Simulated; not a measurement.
A sound run on NbW (Cmmm), free moments from the typed start (DFT, PBE, PAW with the program's default frozen-core files, scalar-relativistic):

```yaml
crystal:
  lattice:
    - [1.61742925, -2.2736268592, 0.0]
    - [1.61742925, 2.2736268592, 0.0]
    - [0.0, 0.0, 4.5984946638]
  atoms:
    - { symbol: Nb, position: [0.0, 0.0, 0.0], spin: 1.0 }
    - { symbol: W, position: [0.5, 0.5, 0.5], spin: 1.0 }
magnetization:
  spin_polarized: true
kpoints:
  mp_grid: { grid: [12, 12, 7] }
scf:
  occupations: { method: fermi_dirac, width: 0.1 }
  lower_state_search: "off"
hamiltonian:
  xc: pbe
  pseudopotentials: { kind: paw }
output:
  forces: true
  stress: true
  eigenvalues: true
  populations: true
  dos: { projected: true, de: 0.1, e_range: [-8, 5] }
  write_density: true
  write_potential: true
  elf: true
  volumetric_format: npy
```

It converged in 15 iterations. The moments died out: the run ends unmagnetised. Pressure 0.66 GPa.

The input is then changed, output keys apart:

```diff
-    - [1.61742925, -2.2736268592, 0.0]
-    - [1.61742925, 2.2736268592, 0.0]
-    - [0.0, 0.0, 4.5984946638]
+    - [1.2939434, -1.81890149, 0.0]
+    - [1.2939434, 1.81890149, 0.0]
+    - [0.0, 0.0, 3.67879573]
+  max_iter: 50
```

Task: What does the program do with it?

Result: Self-consistency was reached. Free energy -14919.9076 eV against -14937.2311 eV, cell moment 0.00 μB, pressure 576.70 GPa. These settings were drawn wide on purpose, so the numbers show their effect and aren't offered as converged values. The fault put in on purpose is a lattice far too small; the log may name another complaint first.
```
Engine: dft
Pseudopotentials: kind: paw
Pseudopotential: Nb, paw, valence charge 13, recommended cutoff 420 eV (normal), Nb.paw
Pseudopotential: W, paw, valence charge 14, recommended cutoff 420 eV (normal), W.paw
Functional definition: PBE
  parameter kappa = 0.804
  parameter beta = 0.06672455060314922
  exchange = pbe_x(kappa = kappa, mu = beta*pi^2/3)
  correlation = pbe_c(beta = beta)
Crystal: 2 atoms, lattice volume = 17.317 Å³
Basis set: ecut = 420 eV, 351 PW (Γ), exchange–correlation on 30×30×50 points (8 copies of the dense FFT grid, shifted against one another)
Bands: 19, of which v1, the nominal top of the filled ones, is band 14 counted from 1 (13 counted from 0)
Symmetry: 8 space group operations
Space group: Cmmm (ITA 65), of the structure as read, at distance tolerance 2.6e-5 Å
Magnetic group: BNS 65.481 (UNI 579), of the structure as read, at distance tolerance 2.6e-5 Å
k-points: 172 of 1008
Non-local potential: Nb, projectors of the file, l = 0: 3, l = 1: 2, l = 2: 2, l = 3: 1
Non-local potential: W, projectors of the file, l = 0: 3, l = 1: 2, l = 2: 2, l = 3: 1
PAW form: soft (Blöchl's): semilocal exchange-correlation on the pseudo side does not see the compensation charge
PAW one-centre angular grid: Nb, 590 points (default); XC on 64 Gauss nodes
PAW one-centre angular grid: W, 590 points (default); XC on 64 Gauss nodes
Initial density: superposition of atomic densities (chi_scale 0.1, normalization cell, long waves kept (reshape's long-wave potential 0.00 eV rms))
Starting moments: Σ|m| = 2 μB on 2 of 2 sites
[...]
  E_smearing   = -0.031232  (= −TS)
  E_closure    = 0.000000  (closes the sum)
  Σ components = -14919.907559   (vs F -14919.907559, Δ=0.00e0)
--- Forces (eV/Å), atoms counted from 1 ---
  atom   1  Nb     0.00000000     0.00000000     0.00000000
  atom   2  W     -0.00000000     0.00000000     0.00000000
  max |Σ_I F_I| component: 6.31e-30 eV/Å
--- Stress (GPa, compression-positive) ---
      574.438066       0.000000       0.000000
        0.000000     584.801117       0.000000
        0.000000       0.000000     570.851814
  P = ⅓ Tr σ = 576.6970 GPa (5766.970 kbar)
--- Band table (eV; the first three rows and the last of 344) ---
  k-point 0 ↑: bands = ["-33.1590", "-14.9455", "0.2240", "4.3850", "5.5788", "10.8107", "12.5981", "13.6351", "30.3125", "33.8273", "34.1874", "38.7702", "38.8713", "39.0101", "45.0323", "45.0418", "46.6473", "48.1420", "49.2298"]
  k-point 1 ↑: bands = ["-33.1558", "-14.9958", "0.5077", "4.4033", "5.5797", "10.3776", "12.5373", "13.6351", "30.6406", "33.9888", "34.6853", "38.4309", "38.7769", "39.5394", "44.3898", "44.9862", "46.0817", "47.6076", "48.7789"]
  k-point 2 ↑: bands = ["-33.1485", "-15.1065", "1.2233", "4.4451", "5.5817", "9.3502", "12.4013", "13.6350", "31.4558", "34.4490", "35.6763", "37.6000", "38.7468", "41.0704", "43.5907", "44.7925", "44.9352", "46.6440", "47.2585"]
  k-point 171 ↓: bands = ["-31.8510", "-12.4617", "-0.5567", "1.9871", "3.0982", "5.9640", "9.1898", "10.2123", "31.3258", "32.6443", "33.5045", "36.6196", "38.7230", "41.7007", "42.0708", "43.9948", "53.5862", "54.1961", "57.6283"]
--- Löwdin populations: 2 sites ---
  site symbol       q [e]    m [muB]
     0     Nb     13.1398     0.0000
     1      W     13.7663    -0.0000
  spilling = 0.003477 (of n_electrons = 27.000000)
```

Time and hardware: of two timed runs behind this (inputs of 2 atoms), the shorter took 13 s of wall time and the longer 27 s, on one thread of Arm Neoverse V1. Launch command: `dft run input.yaml --threads 1 --pin off --max-ram 3072MiB --backend cpu --events-out ev --progress --plain --runs-dir out`. The hosts were shared with other jobs. The program was a development build.
